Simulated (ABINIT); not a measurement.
Crystal: RbScS2.

```
CELL_PARAMETERS angstrom
1.91495 1.10560 7.55200
-1.91495 1.10560 7.55200
0.00000 -2.21119 7.55200
ATOMIC_POSITIONS crystal
Rb 0.00000 0.00000 0.00000
Sc 0.50000 0.50000 0.50000
S 0.77189 0.77189 0.77189
S 0.22811 0.22811 0.22811
```

| Quantity | Value |
| --- | --- |
| Program | ABINIT 10.8.3 (patched build) |
| Task | single point |
| Functional | PBE |
| Potentials or basis | JTH PAW PBE v2.0 |
| Cutoff | 544 eV |
| k mesh | 8 × 8 × 8 |
| Occupations | fermi-dirac, width 0.05 eV |
| Spin | no spin polarisation |

On this cell: pressure 1.5 GPa; largest force 0.003 eV/Å; band gap on the k mesh 1.74 eV, indirect (least direct gap 2.49 eV).

The same run follows on a disturbed copy (atoms moved at random, drawn with an rms of 0.05 Å):

```
Rb Sc S
1.0
     1.91495    1.10560    7.55200
    -1.91495    1.10560    7.55200
     0.00000   -2.21119    7.55200
Rb Sc S
1 1 2
Direct
  0.00999 0.99116 0.00167
  0.50609 0.50496 0.49345
  0.78044 0.77483 0.76054
  0.23180 0.23484 0.22029
```

Q: What does the disturbed cell give?

A: The energy moves by +1.5 meV/atom; pressure 1.4 GPa; largest force 0.246 eV/Å; band gap on the k mesh 1.71 eV, indirect (least direct gap 2.46 eV).

Forces in eV/Å, atoms in the order of the input:
```
Rb  -0.049  0.054  0.016
Sc   0.000  0.021 -0.245
S   -0.019 -0.060  0.211
S    0.069 -0.015  0.018
```

Stress tensor (GPa, compression positive):
```
1.46 0.02 0.11
0.02 1.47 0.05
0.11 0.05 1.27
```

A k mesh can miss the band edges.

Timing: of two timed runs behind this (PBE single point; inputs of 4 atoms), the shorter needed 8.4 min of wall time and the longer 35 min, on one thread of Arm Neoverse V1. Launch command: `abinit run.abi > log 2>&1`. The hosts were shared with other jobs.
